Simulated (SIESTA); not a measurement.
**RuN under changes of volume**

One of the cells (11.886 Å³/atom); the others are scaled copies at fixed shape and fractional positions:

```xyz
2
Lattice="0.0000 2.2821 2.2821 2.2821 0.0000 2.2821 2.2821 2.2821 0.0000" Properties=species:S:1:pos:R:3 pbc="T T T"
Ru    0.0000    0.0000    0.0000
N     1.1411    1.1411    1.1411
```

The cell comes from a database or a generator and needn't be the stable form of this composition.

| Property | Result |
| --- | --- |
| Program | SIESTA 5.4.2 |
| Functional | LDA |
| Potentials or basis | PseudoDojo 0.4 standard (LDA files) |
| Basis | DZP (energy shift 0.003 Ry; two zetas on semicore shells) |
| Grid cutoff | 800 Ry |
| Energy shift | 0.003 Ry |
| k mesh | 10 × 10 × 10 |
| Occupations | fermi-dirac, width 0.05 eV |
| Spin | no spin polarisation |

```csv
volume (Å³/atom),energy over the lowest point (meV/atom),pressure (GPa)
11.173,3.01,5.5
11.410,0.00,-1.3
11.648,6.30,-7.1
11.886,20.94,-12.4
12.123,42.95,-17.1
12.361,71.41,-21.2
12.599,?,?
```

Problem. What does the run at 12.599 Å³/atom give?

Solution. Energy over the lowest point 105.60 meV/atom; pressure -24.8 GPa.

Worked out: A Birch-Murnaghan fit of order 3 (a polynomial in V^(-2/3)) to the other rows has its minimum at 11.36 Å³/atom with B0 = V·E''(V) = 310 GPa and B' = 4.9. It gives 105.70 meV/atom at 12.599 Å³/atom, against the run's 105.60, and -dE/dV = -24.9 GPa, against -24.8.

Energies are extrapolated to zero smearing.

Caveats: the basis of atomic orbitals isn't converged, which shifts pressures, moduli and gaps.

Run times: 7 timed runs behind this (LDA single point; inputs of 2 atoms) needed 36 to 42 s of wall time each (median 38 s), on one thread of Intel Xeon 6975P-C (Granite Rapids). Launch command of the longest: `siesta < RuN.fdf > RuN.out 2>&1`. The hosts were shared with other jobs, which can slow a run.
